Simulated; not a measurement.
Space group I4/mmm (No. 139). a = 3.776 Å, b = 3.776 Å, c = 8.636 Å, α = 90.00°, β = 90.00°, γ = 90.00°
```json
{"atom": "Ta", "site": "2a", "symmetry": "4/mmm", "x": "0.0000", "y": "0.0000", "z": "0.0000"}
{"atom": "Ga", "site": "4d", "symmetry": "-4m2", "x": "0.0000", "y": "0.5000", "z": "0.2500"}
{"atom": "Ga", "site": "2b", "symmetry": "4/mmm", "x": "0.5000", "y": "0.5000", "z": "0.0000"}
```

Equation of state of this TaGa3 structure (not necessarily the ground state), with shape and atoms relaxed at each volume where symmetry leaves them free. It has no gap at any of these volumes. All numbers below come from an electronic-structure code, DFT PBEsol, scalar-relativistic, plane waves, PAW.

Plane waves to 420 eV, a k mesh through Γ of 16×16×16 on the computed 4-atom cell and Gaussian smearing (0.10 eV); no spin polarisation.

| V (Å³/atom) | E − E(largest V) (meV/atom) | P (GPa) |
| --- | --- | --- |
| 13.547 | 67.23 | 24.30 |
| 14.009 | 8.63 | 16.59 |
| 14.470 | -29.51 | 10.08 |
| 14.932 | -50.37 | 4.59 |
| 15.394 | -56.74 | -0.01 |
| 15.856 | -50.94 | -3.89 |
| 16.318 | -34.80 | -7.18 |
| 16.934 | 0.00 | -10.75 |

Question: Fit a third-order Birch–Murnaghan equation to E(V).

Answer: V0 = 15.39 Å³/atom, B0 = 141 GPa, B0' = 4.7.

Spin-orbit coupling is left out, which matters for the bands of heavy elements.

Wall-clock times with 4 atoms in the input, where recorded: PBEsol fixed-volume relaxation (7 runs), 92 s to 2.5 min each; PBEsol cell relaxation, 3.4 min. They ran on one thread of Arm Neoverse V2. Each time covers all that its run computed. The hosts were shared with other jobs. The program was a development build.
